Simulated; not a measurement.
Runs of the program on Bi2Te3 (Tellurobismuthite). Symmetry: R-3m, No. 166, trigonal system. Conventional cell: a = 4.386 Å, b = 4.386 Å, c = 30.497 Å, α = 90.00°, β = 90.00°, γ = 120.00°. Bi (site symmetry 3m) has 6 Te at 3.07 to 3.25 Å as nearest neighbours. Around Te (site symmetry 3m) lie 3 Bi at 3.07 Å. Te (site symmetry -3m) is surrounded by 6 Bi at 3.25 Å.

```csv
task,level,cell,points for each segment of the path,gap on the mesh (eV),pressure (GPa),relaxed volume (Å³/atom),largest force (eV/Å)
band structure,BLYP,as given,14,0.33,5.4,-,0.06
band structure,revPBE,as given,14,0.33,(c),-,0.04
relaxation of cell and atoms,PBEsol+D4,relaxed,-,-,0.0,32.49,-
relaxation of cell and atoms,BLYP+D3(BJ),relaxed,-,0.27,0.0,33.82,0.01
relaxation of cell and atoms,revPBE,relaxed,-,0.99,0.0,47.93,-
relaxation of cell and atoms,BLYP+D4,relaxed,-,(a),0.0,(b),0.01
relaxation of cell and atoms,PBEsol+D3(BJ),relaxed,-,-,0.0,31.84,0.01
```

Alike in all rows: potentials or basis built-in PAW; no spin polarisation; k mesh 7 × 7 × 7; cutoff (eV) 420; smearing fermi-dirac 0.05 eV.

Question: Fill in the values left out.

Answer: (a) 0.28; (b) 34.65; (c) 2.9.

Caveats: the PAW data sets come from PBE, with cores solved anew for the run's functional, which leaves a small shift of forces and pressure; spin-orbit coupling is left out, which as a rule narrows the gap of such compounds by several tenths of an eV (some runs); the plane-wave basis is chosen anew once the cell has moved, so the energies of steps on either side of that aren't comparable (some runs); odd divisions of the mesh miss points on the zone boundary, where band edges often lie, so the gap on the mesh can be too wide (some runs); spin-orbit coupling is left out, which moves the levels of the heavy elements (some runs); the volume moved by over 15 % (some runs); the volume moved by +42 % from the deposited cell, more than functionals usually miss (some runs).

A k mesh can miss the band edges, and the runs leave out spin-orbit coupling on Bi, Te.

Runs at the PBE level aren't shown here.

Wall-clock times with 5 atoms in the input: BLYP band structure, 47 s; revPBE band structure, 75 s; BLYP+D4 cell relaxation, 81 s; BLYP+D3(BJ) cell relaxation, 2 min; PBEsol+D4 cell relaxation, 2.1 min; PBEsol+D3(BJ) cell relaxation, 2.2 min; revPBE cell relaxation, 6.4 min. They ran on 2 threads of Intel Xeon at 2.5 GHz (Skylake/Cascade Lake). Launch command: `dft run input.yaml --threads 2 --pin off --max-ram 5632MiB --backend cpu --events-out ev --progress --plain --runs-dir out`. This isn't a like-for-like benchmark. The hosts were shared with other jobs. The program was a development build.
